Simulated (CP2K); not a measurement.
Crystal: BaO.

```
CELL_PARAMETERS angstrom
3.88909 0.00000 0.00000
1.94454 3.36805 0.00000
1.94454 1.12268 3.17543
ATOMIC_POSITIONS crystal
Ba 0.00000 0.00000 0.00000
O 0.50000 0.50000 0.50000
```

Base run:

* Program: CP2K 2026.2
* Functional: PBE
* Potentials or basis: GTH_SOC_POTENTIALS Ba GTH-PBE-q10, O GTH-PBE-q6; DZVP-MOLOPT-SR-GTH basis
* Density cutoff: 8163 eV
* k mesh: 8 × 8 × 8
* Occupations: fermi-dirac, width 0.05 eV
* Spin: spin-orbit coupling, no magnetisation

Its results: pressure 5.6 GPa.

Q: The run is repeated on the same cell with these changes: functional from PBE to LDA. What comes out?

A: Pressure 0.7 GPa.

LDA binds more tightly than PBE, so the same cell stands under less pressure.

Caveats: the basis of atomic orbitals isn't converged, which shifts pressures, moduli and gaps; the potentials were made for another functional, which shifts forces and pressure (some runs).

Time and hardware: of two timed runs behind this (inputs of 2 atoms), the shorter needed 41 s of wall time and the longer 47 s, on one thread of Arm Neoverse V2. The hosts were shared with other jobs, which can slow a run.
